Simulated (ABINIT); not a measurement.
TbSe:

```xyz
2
Lattice="0.0000 2.8705 2.8705 2.8705 0.0000 2.8705 2.8705 2.8705 0.0000" Properties=species:S:1:pos:R:3 pbc="T T T"
Tb    0.0000    0.0000    0.0000
Se    2.8705    2.8705    2.8705
```

```yaml
Program: ABINIT 10.8.3 (patched build)
Task: relaxation of cell and atoms
Functional: LDA
Potentials_or_basis: JTH PAW LDA v2.0
Cutoff: 544 eV
k_mesh: 6 × 6 × 6
Occupations: fermi-dirac, width 0.05 eV
Spin: collinear spin, ferromagnetic start
Starting_moments: "[6.0, 0.0] μB"
```

At the start: pressure -2.9 GPa; volume 23.65 Å³/atom.

How do energy, volume and symmetry change on relaxing?

Over 5 steps the energy falls by 8.0 meV/atom and the volume is 22.79 Å³/atom (-3.7 %); space group Fm-3m (No. 225, to 0.05 Å); moment 5.62 μB per cell.

Step by step:
| step | energy change (eV) | largest force (eV/Å) | pressure (GPa) | volume (Å³) |
| --- | --- | --- | --- | --- |
| 1 | 0.0000 | 0.0000 | -2.85 | 47.30 |
| 2 | -0.0065 | 0.0000 | -2.23 | 46.89 |
| 3 | -0.0159 | 0.0000 | 0.15 | 45.50 |
| 4 | -0.0159 | 0.0000 | -0.01 | 45.58 |
| 5 | -0.0159 | 0.0000 | 0.00 | 45.58 |

Final structure:
```yaml
crystal:
  lattice:
    - [0.00000, 2.83512, 2.83512]
    - [2.83512, 0.00000, 2.83512]
    - [2.83512, 2.83512, 0.00000]
  atoms:
    - { symbol: Tb, position: [0.00000, 0.00000, 0.00000] }
    - { symbol: Se, position: [0.50000, 0.50000, 0.50000] }
```

Caveat: the magnetic or orbital state may not be the lowest; without U or exact exchange the f levels are misplaced, which can shift volumes.

The LDA cell relaxation behind this (2 atoms in its input) took 6.8 min of wall time on one thread of Arm Neoverse V1. Launch command: `abinit run.abi > log 2>&1`. The host was shared with other jobs, which can slow a run.
